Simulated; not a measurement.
# Ti2AlN (P6_3/mmc): band structure

A script is to give a band structure; the system is Ti2AlN (P6_3/mmc).

Computed with an electronic-structure code, driven from Python. Level of theory: DFT PBEsol, plane waves, PAW.

## (1) The structure

It takes space group P6_3/mmc (No. 194, hexagonal). The conventional cell has a = 2.980 Å, b = 2.980 Å, c = 13.624 Å, α = 90.00°, β = 90.00°, γ = 120.00°. Around Ti (site symmetry 3m) lie 3 N at 2.08 Å. Around Al (site symmetry -6m2) lie 6 Ti at 2.82 Å and 6 Al at 2.98 Å. N (site symmetry -3m) is surrounded by 6 Ti at 2.08 Å.

The script reads ti2aln.extxyz:

```xyz
8
Lattice="2.98003111 0.0 0.0 -1.49001555 2.58078264 0.0 0.0 0.0 13.62440329" Properties=species:S:1:pos:R:3 pbc="T T T"
Ti   -0.00000001    1.72052177    1.16956401
Ti    1.49001557    0.86026087    7.98176566
Ti    1.49001557    0.86026087   12.45483928
Ti   -0.00000001    1.72052177    5.64263763
Al   -0.00000001    1.72052177   10.21830247
Al    1.49001557    0.86026087    3.40610082
N     0.00000000    0.00000000    0.00000000
N     0.00000000    0.00000000    6.81220165
```

## (2) The code

File bands_ti2aln.py:

```python
# -*- coding: utf-8 -*-
'''Bands of Ti2AlN along a path through the zone.'''

import dft as az
import numpy as np

config = {
    'xc': 'pbesol',
    'kmesh': (9, 9, 2),
    'occupations': 'cold',
    'n_empty': 10,
}


def main():
    xtal = az.Crystal.from_extxyz('ti2aln.extxyz')

    # high-symmetry points in fractions of the reciprocal vectors
    path = [
        ('G', (0.0, 0.0, 0.0)),
        ('M', (0.5, 0.0, 0.0)),
        ('K', (0.33333, 0.33333, 0.0)),
        ('G', (0.0, 0.0, 0.0)),
        ('A', (0.0, 0.0, 0.5)),
        ('L', (0.5, 0.0, 0.5)),
    ]
    setup = xtal.calculation()
    setup = setup.functional(config['xc']).basis(31 * az.Ry)
    setup = setup.kpoints(*config['kmesh'], center='gamma')
    setup = setup.occupations(config['occupations'])
    setup = setup.band_structure([point for _, point in path], intervals=10).scf(extra_bands=config['n_empty'])
    done = setup.run(threads=1)
    rep = done.report

    n_atoms = len(rep['lattice']['sites'])
    print('F =', round(rep['free_energy_ev'], 4), 'eV for', n_atoms, 'atoms')
    print('E(sigma -> 0) =', round(rep['energy_sigma0_ev'], 4), 'eV, TS =', round(rep['entropy_ts_ev'], 5), 'eV')
    print('closed by', rep['closed_by'], 'after', rep['n_iterations'], 'iterations')

    bands = done.band_structure()
    fermi = bands.fermi_energy_ev
    print(f'zero of the bands: {fermi:.3f} eV, the Fermi level found on the SCF mesh')
    for spin, channel in enumerate(bands.channels):
        levels = channel.eigenvalues_ev - fermi
        crossing = [b for b in range(levels.shape[1]) if levels[:, b].min() < 0 < levels[:, b].max()]
        print(f'channel {spin}: bands that cross the Fermi level on this path:', [b + 1 for b in crossing] or 'none')
        shown = crossing or sorted(np.argsort(np.abs(levels).min(axis=0))[:2])
        for k, row in zip(bands.kpoints_frac, levels[:, shown]):
            print(f'{k[0]:7.3f} {k[1]:7.3f} {k[2]:7.3f}  ', ' '.join(f'{e:8.3f}' for e in row))


if __name__ == '__main__':
    main()
```

## (3) The input behind the calls

The engine receives this input:

```yaml
crystal:
  lattice:
    - [2.98003111, 0.0, 0.0]
    - [-1.49001555, 2.58078264, 0.0]
    - [0.0, 0.0, 13.62440329]
  atoms:
    - { symbol: Ti, position: [0.3333333307965039, 0.6666666705414602, 0.08584331989485611] }
    - { symbol: Ti, position: [0.666666669203496, 0.3333333294585398, 0.5858433202618446] }
    - { symbol: Ti, position: [0.666666669203496, 0.3333333294585398, 0.9141566801051438] }
    - { symbol: Ti, position: [0.3333333307965039, 0.6666666705414602, 0.41415667973815534] }
    - { symbol: Al, position: [0.3333333307965039, 0.6666666705414602, 0.7500000001834942] }
    - { symbol: Al, position: [0.666666669203496, 0.3333333294585398, 0.2499999998165057] }
    - { symbol: "N", position: [0.0, 0.0, 0.0] }
    - { symbol: "N", position: [0.0, 0.0, 0.5000000003669886] }
basis:
  ecutwfc: 421.77648681281397
kpoints:
  mp_grid:
    grid: [9, 9, 2]
    shift: [0.0, 0.0, 0.0]
  band_path:
    path:
      - [0.0, 0.0, 0.0]
      - [0.5, 0.0, 0.0]
      - [0.33333, 0.33333, 0.0]
      - [0.0, 0.0, 0.0]
      - [0.0, 0.0, 0.5]
      - [0.5, 0.0, 0.5]
    npoints: 10
hamiltonian:
  xc: pbesol
scf:
  n_extra_bands: 10
  occupations:
    method: cold
```

## (4) Launch

Launch:

```console
python bands_ti2aln.py
```

Log:

```text
F = -11711.9107 eV for 8 atoms
E(sigma -> 0) = -11711.9093 eV, TS = 0.00396 eV
closed by deck_thresholds after 7 iterations
zero of the bands: 12.687 eV, the Fermi level found on the SCF mesh
channel 0: bands that cross the Fermi level on this path: [30, 31, 32, 33, 34]
  0.000   0.000   0.000      0.004    0.483    0.483    0.500    0.500
  0.050   0.000   0.000      0.031    0.370    0.389    0.522    0.540
  0.100   0.000   0.000      0.045    0.075    0.167    0.635    0.657
  0.150  -0.000   0.000     -0.290   -0.235    0.273    0.651    0.798
  0.200   0.000   0.000     -0.651   -0.273    0.333    0.459    0.974
  0.250  -0.000   0.000     -0.967   -0.309    0.005    0.685    1.049
  0.300  -0.000   0.000     -1.212   -0.523   -0.358    0.932    1.056
  0.350   0.000   0.000     -1.338   -0.976   -0.853    1.083    1.207
  0.400   0.000   0.000     -1.499   -1.369   -1.263    1.157    1.426
  0.450  -0.000   0.000     -1.835   -1.203   -1.166    1.221    1.558
  0.500  -0.000   0.000     -1.882   -1.140   -1.107    1.245    1.578
  0.483   0.033   0.000     -1.858   -1.133   -1.108    1.249    1.386
  0.467   0.067   0.000     -1.790   -1.112   -1.110    1.082    1.203
  0.450   0.100   0.000     -1.686   -1.113   -1.079    0.771    0.953
  0.433   0.133   0.000     -1.561   -1.119   -1.034    0.460    0.733
  0.417   0.167   0.000     -1.436   -1.127   -0.974    0.145    0.552
  0.400   0.200   0.000     -1.342   -1.137   -0.895   -0.181    0.415
  0.383   0.233   0.000     -1.306   -1.148   -0.803   -0.528    0.321
  0.367   0.267   0.000     -1.250   -1.159   -0.898   -0.716    0.265
  0.350   0.300   0.000     -1.272   -1.212   -1.170   -0.658    0.240
  0.333   0.333   0.000     -1.527   -1.186   -1.186   -0.639    0.235
  0.300   0.300   0.000     -1.216   -1.187   -1.182   -0.673    0.216
  0.267   0.267   0.000     -1.303   -0.859   -0.635   -0.619    0.055
  0.233   0.233   0.000     -1.026   -0.590   -0.461   -0.270   -0.039
  0.200   0.200   0.000     -0.609   -0.585   -0.404   -0.203    0.426
  0.167   0.167   0.000     -0.789   -0.389   -0.068    0.089    0.663
  0.133   0.133   0.000     -0.703   -0.362    0.308    0.340    0.707
  0.100   0.100   0.000     -0.402   -0.394    0.262    0.652    0.786
  0.067   0.067   0.000     -0.045   -0.004    0.136    0.662    0.700
  0.033   0.033   0.000      0.040    0.334    0.353    0.535    0.554
  0.000   0.000   0.000      0.004    0.483    0.483    0.500    0.500
  0.000   0.000   0.050      0.002    0.483    0.483    0.500    0.500
  0.000   0.000   0.100     -0.005    0.483    0.483    0.499    0.499
  0.000   0.000   0.150     -0.016    0.484    0.484    0.499    0.499
  0.000   0.000   0.200     -0.031    0.484    0.484    0.498    0.498
  0.000   0.000   0.250     -0.051    0.485    0.485    0.497    0.497
  0.000   0.000   0.300     -0.075    0.486    0.486    0.496    0.496
  0.000   0.000   0.350     -0.103    0.487    0.487    0.495    0.495
  0.000   0.000   0.400     -0.136    0.488    0.488    0.494    0.494
  0.000   0.000   0.450     -0.172    0.490    0.490    0.492    0.492
  0.000   0.000   0.500     -0.211    0.491    0.491    0.491    0.491
  0.050   0.000   0.500     -0.198    0.380    0.380    0.531    0.531
  0.100   0.000   0.500     -0.177    0.101    0.101    0.646    0.646
  0.150  -0.000   0.500     -0.362   -0.048   -0.048    0.814    0.814
  0.200   0.000   0.500     -0.719   -0.060   -0.060    0.872    0.872
  0.250  -0.000   0.500     -1.039   -0.172   -0.172    0.884    0.884
  0.300  -0.000   0.500     -1.281   -0.445   -0.445    0.989    0.989
  0.350   0.000   0.500     -1.395   -0.913   -0.913    1.132    1.132
  0.400   0.000   0.500     -1.556   -1.311   -1.311    1.272    1.272
  0.450  -0.000   0.500     -1.871   -1.182   -1.182    1.378    1.378
  0.500  -0.000   0.500     -1.908   -1.124   -1.124    1.421    1.421
```

Wall time 13 s (1 thread of Arm Neoverse V1, shared host); peak memory 0.45 GiB.

## (5) Size and end state of the run

The report of the run holds:

```csv
item,value
SCF cycles in all,7
k-points solved,24
plane waves,2013
bands,42
valence electrons,64
free energy (eV),-11711.91066
Fermi level (eV),12.687
"lowest empty less highest filled level on the mesh, by band count (eV)",-1.130
```

## (6) The bands that the run computed

The run's results hold a band table, bands.tsv.

From bands.tsv, the levels nearest the Fermi level at the path's corners, in eV from the Fermi level:

```tsv
point	band 29	band 30	band 31	band 32	band 33	band 34	band 35	band 36
Γ	-0.56	0.00	0.48	0.48	0.50	0.50	1.48	1.48
M	-1.96	-1.88	-1.14	-1.11	1.25	1.58	1.59	1.79
K	-1.53	-1.53	-1.19	-1.19	-0.64	0.23	1.35	1.35
Γ	-0.56	0.00	0.48	0.48	0.50	0.50	1.48	1.48
A	-0.21	-0.21	0.49	0.49	0.49	0.49	1.50	1.50
L	-1.91	-1.91	-1.12	-1.12	1.42	1.42	1.68	1.68
```

## (7) Summary of results

```
         quantity                                value
      free energy  -11711.9107 eV (-1463.9888 eV/atom)
bands on the path                cross the Fermi level
```

**Reading.** The path shows bands through the Fermi level: a metal at this level of theory. What to keep in mind:
- The run is spin-unpolarised.
- The computed bands are complete only to about 2.1 eV above the Fermi level.
- For a metal this k-point mesh is coarse: on a finer one energies can move by several to tens of meV an atom and pressures by half a GPa or more, differences at one mesh by less.
- The structure comes from a database of computed cells and needn't be a stable or known phase.
- Gaps and levels are Kohn-Sham values on a finite set of k-points.
